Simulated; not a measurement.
Crystal: GaAs.

```
CELL_PARAMETERS angstrom
-2.47805 2.63170 1.48483
2.47805 -2.63170 1.48483
2.47805 2.63170 -1.48483
ATOMIC_POSITIONS crystal
As 0.95242 0.95242 0.00000
Ga 0.60206 0.10206 0.50000
```

Measurements of this composition are mostly on another form, of space group No. 216.

Program: an electronic-structure code. Alike in all runs: potentials or basis all-electron LAPW, scalar-relativistic; no spin polarisation; cell as given; k mesh 10 × 10 × 10; basis error allowed 0.001 eV/atom.

**Question.** Order these runs on this cell by their pressure, lowest first.
A. level LDA; cutoff (eV) 254; smearing fermi-dirac 0.05 eV
B. level PBE; cutoff (eV) 253; smearing fermi-dirac 0.05 eV
C. level PBEsol; cutoff (eV) 253; smearing gaussian 0.02 eV

**Answer.** A (-5.5 GPa), C (-3.7 GPa), B (-0.1 GPa).

Cost: 3 timed runs behind this (inputs of 2 atoms) took 61 to 88 s of wall time each, on one thread of AMD EPYC 7R43 (Zen 3) or Arm Neoverse V1. The hosts were shared, so the times are rough. The program was a development build.
